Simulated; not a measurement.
Input of a run:

File input.yaml:

```yaml
crystal:
  lattice:
    - [2.850347435, 0.0, 0.0]
    - [0.0, 2.850347435, 0.0]
    - [0.0, 0.0, 3.861]
  atoms:
    - { symbol: Ir, position: [0.0, 0.0, 0.0] }
    - { symbol: Nb, position: [0.5, 0.5, 0.5] }
hamiltonian:
  xc: lda
  pseudopotentials: { kind: paw_fr }
magnetization:
  noncollinear: true
  spin_orbit: true
kpoints:
  mp_grid: { grid: [9, 9, 7] }
  band_path:
    path:
      - [[0.0, 0.0, 0.0], [0.0, 0.5, 0.0], [0.5, 0.5, 0.0], [0.0, 0.0, 0.0], [0.0, 0.0, 0.5], [0.0, 0.5, 0.5], [0.5, 0.5, 0.5], [0.0, 0.0, 0.5]]
      - [[0.0, 0.5, 0.0], [0.0, 0.5, 0.5]]
      - [[0.5, 0.5, 0.0], [0.5, 0.5, 0.5]]
    npoints: 14
scf:
  occupations: { method: fermi_dirac, width: 0.05 }
  n_extra_bands: 6
output:
  forces: true
  stress: true
  eigenvalues: true
  fatbands: true
```

Potentials or basis: built-in PAW.

Launch:

```sh
$ dft run input.yaml --threads 2 --pin off --max-ram 5632MiB --backend cpu --events-out ev --progress --plain --runs-dir out
```

Task: Estimate the pressure.

Result: -7.1 GPa.

Task: Predict the band gap on the k mesh.

Result: None (metal or under the smearing width).

Stress tensor (GPa, compression positive):
```
-8.22  0.00  0.00
 0.00 -8.22  0.00
 0.00  0.00 -4.99
```

Caveat: the PAW data sets come from PBE, with cores solved anew for the run's functional, which leaves a small shift of forces and pressure.

Timing: the LDA band structure with spin-orbit coupling behind this (2 atoms in its input) took 16 s of wall time on 2 threads of Arm Neoverse V2, with a peak memory of 0.47 GiB. The host was shared, so the time is rough. The program was a development build.
